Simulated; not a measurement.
## Convergence of ZrPt

```
CELL_PARAMETERS angstrom
3.31000 0.00000 0.00000
0.00000 3.31000 0.00000
0.00000 0.00000 3.31000
ATOMIC_POSITIONS crystal
Zr 0.50000 0.50000 0.50000
Pt 0.00000 0.00000 0.00000
```

Atoms are numbered in the order listed.

Conventional cell: a = 3.310 Å, b = 3.310 Å, c = 3.310 Å, α = 90.00°, β = 90.00°, γ = 90.00°. Zr (atom 1) has 8 Pt at 2.87 Å as nearest neighbours. Pt (atom 2) is surrounded by 8 Zr at 2.87 Å.

The cell comes from COD entry 1523369, which wasn't checked; take it as a given geometry.

Spin–orbit coupling is left out, though it moves levels of the heavy atoms by tenths of an eV or more.

Theory: DFT, PBE, PAW with the program's default frozen-core files, scalar-relativistic.

Settings: a Γ-centred 11×11×11 k mesh, Fermi–Dirac smearing of 0.08 eV, cutoff 420 eV, no spin polarisation. One setting is then changed at a time.

```tsv
k mesh	free energy less the base's (meV/atom)	P (GPa)
11×11×11 (base)	0.0	7.41
3×3×3	86.5	5.90
6×6×6	5.6	?
8×8×8	0.1	7.68
15×15×15	?	7.36
```

Q: Fill in "free energy less the base's (meV/atom)" for the row "15×15×15".

A: -1.0.

Q: What belongs in the row "6×6×6", column "P (GPa)"?

A: 6.96.

Run times: 5 timed runs behind this (inputs of 2 atoms) took 3.3 to 27 s of wall time each (median 5.6 s), on one thread of Intel Xeon Platinum 8175M (Skylake/Cascade Lake), where recorded. Launch command: `dft run input.yaml --threads 1 --pin off --max-ram 2048MiB --backend cpu --events-out ev --progress --plain --runs-dir out`. Some hosts were shared, and the program was a development build.
